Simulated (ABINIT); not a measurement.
Crystal: Li2S.

```
S Li
1.0
     0.00000    2.84450    2.84450
     2.84450    0.00000    2.84450
     2.84450    2.84450    0.00000
S Li
1 2
Cartesian
  0.0000 0.0000 0.0000
  4.2668 4.2668 4.2668
  1.4223 1.4223 1.4223
```

Base run:

| Property | Result |
| --- | --- |
| Program | ABINIT 10.8.3 (patched build) |
| Functional | LDA |
| Potentials or basis | PseudoDojo NC SR LDA v0.4.1 standard |
| Cutoff | 816 eV |
| k mesh | 6 × 6 × 6 |
| Occupations | fermi-dirac, width 0.05 eV |
| Spin | no spin polarisation |

Its results: band gap on the k mesh 3.17 eV, indirect (least direct gap 4.08 eV).

Task: After a change of settings the same cell gave: band gap on the k mesh 3.87 eV, indirect (least direct gap 4.88 eV). Which change was it?
A. functional from LDA to SCAN; potentials or basis from PseudoDojo NC SR LDA v0.4.1 standard to PseudoDojo NC SR PBE v0.5 stringent; cutoff from 816 eV to 1442 eV
B. potentials or basis from PseudoDojo NC SR LDA v0.4.1 standard to JTH PAW LDA v2.0; cutoff from 816 eV to 408 eV
C. functional from LDA to PBEsol; potentials or basis from PseudoDojo NC SR LDA v0.4.1 standard to PseudoDojo NC SR PBEsol v0.4.1 standard; cutoff from 816 eV to 898 eV

Result: A.

Caveats: a meta-GGA on potentials with a model core is unreliable (some runs).

Runs at the PBE level aren't shown here.

Cost: 5 timed runs behind this (inputs of 3 atoms) needed 4 s to 5.4 min of wall time each (median 10 s), on one thread of Arm Neoverse V2. Of these: LDA single point (2 runs), 4 to 8.5 s each; PBEsol single point, 10 s; SCAN single point, 5.4 min. Launch command of the longest: `abinit run.abi > log 2>&1`. This isn't a like-for-like benchmark. The hosts were shared, so the times are rough.
